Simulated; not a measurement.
Write the native input for the program that does the following.

| Quantity | Value |
| --- | --- |
| Task | single point |
| Functional | PBE |
| Potentials or basis | built-in PAW |
| Cutoff | 420 eV (not typed: the program's choice for these potentials) |
| k mesh | 7 × 7 × 7 |
| Occupations | gaussian, width 0.016 eV |
| Spin | no spin polarisation |

Crystal: LaTe.

```xyz
2
Lattice="0.0000 3.2180 3.2180 3.2180 0.0000 3.2180 3.2180 3.2180 0.0000" Properties=species:S:1:pos:R:3 pbc="T T T"
La    0.0000    0.0000    0.0000
Te    3.2180    3.2180    3.2180
```

The input as run:

input.yaml

```yaml
crystal:
  lattice:
    - [0.0, 3.218, 3.218]
    - [3.218, 0.0, 3.218]
    - [3.218, 3.218, 0.0]
  atoms:
    - { symbol: La, position: [0.0, 0.0, 0.0] }
    - { symbol: Te, position: [0.5, 0.5, 0.5] }
hamiltonian:
  xc: pbe
  pseudopotentials: { kind: paw }
kpoints:
  mp_grid: { grid: [7, 7, 7] }
scf:
  occupations: { method: gaussian, width: 0.016 }
output:
  forces: true
  stress: true
  eigenvalues: true
```

Potentials or basis: built-in PAW.

The run is started by

```sh
$ dft run input.yaml --threads 2 --pin off --max-ram 5632MiB --backend cpu --events-out ev --progress --plain --runs-dir out
```

Results of the run:

The pressure is 1.4 GPa. The band gap on the k mesh is none (metal or under the smearing width).

Run time: 0.94 s on 2 threads of Arm Neoverse V1, on a shared host, peak memory 0.34 GiB.
